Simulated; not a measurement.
A run of the program is set up as follows.

Contents of input:

```
crystal:
  lattice:
    - [3.20775807, 0.0, 0.0]
    - [0.0, 3.20775807, 0.0]
    - [0.0, 0.0, 3.20775807]
  atoms:
    - { symbol: Au, position: [0.0, 0.0, 0.0] }
    - { symbol: Mn, position: [0.5, 0.5, 0.5], spin: 4.0 }
hamiltonian:
  xc: hse06
  pseudopotentials: { kind: paw }
magnetization:
  spin_polarized: true
kpoints:
  mp_grid: { grid: [4, 4, 4] }
  band_path:
    path:
      - [[0.0, 0.0, 0.0], [0.0, 0.5, 0.0], [0.5, 0.5, 0.0], [0.0, 0.0, 0.0], [0.5, 0.5, 0.5], [0.0, 0.5, 0.0]]
      - [[0.5, 0.5, 0.0], [0.5, 0.5, 0.5]]
    npoints: 4
scf:
  occupations: { method: fermi_dirac, width: 0.05 }
  n_extra_bands: 6
output:
  forces: true
  stress: true
  eigenvalues: true
  fatbands: false
```

Question: Estimate the site moments.

Answer: Au +0.08; Mn +4.39 μB.

Question: Predict the band gap on the k mesh.

Answer: None (metal or under the smearing width).

Question: What does it give for the absolute moment?

Answer: 4.76 μB per cell.

Question: Estimate the net moment.

Answer: 4.53 μB per cell.

Levels at the corners of the path, in eV from the Fermi level:
Spin up:
```csv
point,band 15,band 16,band 17,band 18,band 19,band 20,band 21,band 22,band 23
Γ,-4.36,-4.36,-3.28,-3.28,-3.28,6.84,6.84,6.84,12.79
X,-4.99,-4.99,-4.62,-4.54,-2.86,-2.69,12.72,12.99,12.99
M,-4.31,-3.92,-3.01,-3.01,-1.09,-1.09,2.53,5.54,13.68
Γ,-4.36,-4.36,-3.28,-3.28,-3.28,6.84,6.84,6.84,12.79
R,-4.29,-4.29,-3.87,-3.87,4.21,5.74,5.74,5.74,6.14
X,-4.99,-4.99,-4.62,-4.54,-2.86,-2.69,12.72,12.99,12.99
M,-4.31,-3.92,-3.01,-3.01,-1.09,-1.09,2.53,5.54,13.68
R,-4.29,-4.29,-3.87,-3.87,4.21,5.74,5.74,5.74,6.14
```
Spin down:
```csv
point,band 11,band 12,band 13,band 14,band 15,band 16,band 17,band 18,band 19,band 20
Γ,-6.95,-4.71,-4.71,-4.71,2.72,2.72,4.08,4.08,4.08,7.40
X,-5.37,-5.37,-4.47,-4.38,-2.51,1.72,2.41,2.41,3.62,4.69
M,-5.58,-5.58,-3.73,-1.25,-0.78,-0.78,3.02,3.98,3.98,4.57
Γ,-6.95,-4.71,-4.71,-4.71,2.72,2.72,4.08,4.08,4.08,7.40
R,-6.66,-3.69,-3.69,-0.67,-0.67,-0.67,3.96,4.63,4.63,8.03
X,-5.37,-5.37,-4.47,-4.38,-2.51,1.72,2.41,2.41,3.62,4.69
M,-5.58,-5.58,-3.73,-1.25,-0.78,-0.78,3.02,3.98,3.98,4.57
R,-6.66,-3.69,-3.69,-0.67,-0.67,-0.67,3.96,4.63,4.63,8.03
```

Caveat: the k mesh is coarse (spacing up to 0.49 Å⁻¹), so the values aren't converged, least of all with exact exchange; the magnetic or orbital state may not be the lowest; spin-orbit coupling is left out, which moves the levels of the heavy elements.

Time and hardware: the HSE06 band structure behind this (2 atoms in its input) took 24 s on one NVIDIA H100 GPU, with 2 threads of AMD EPYC 7R13 (Zen 3). The host was shared, so the time is rough. The program was a development build.
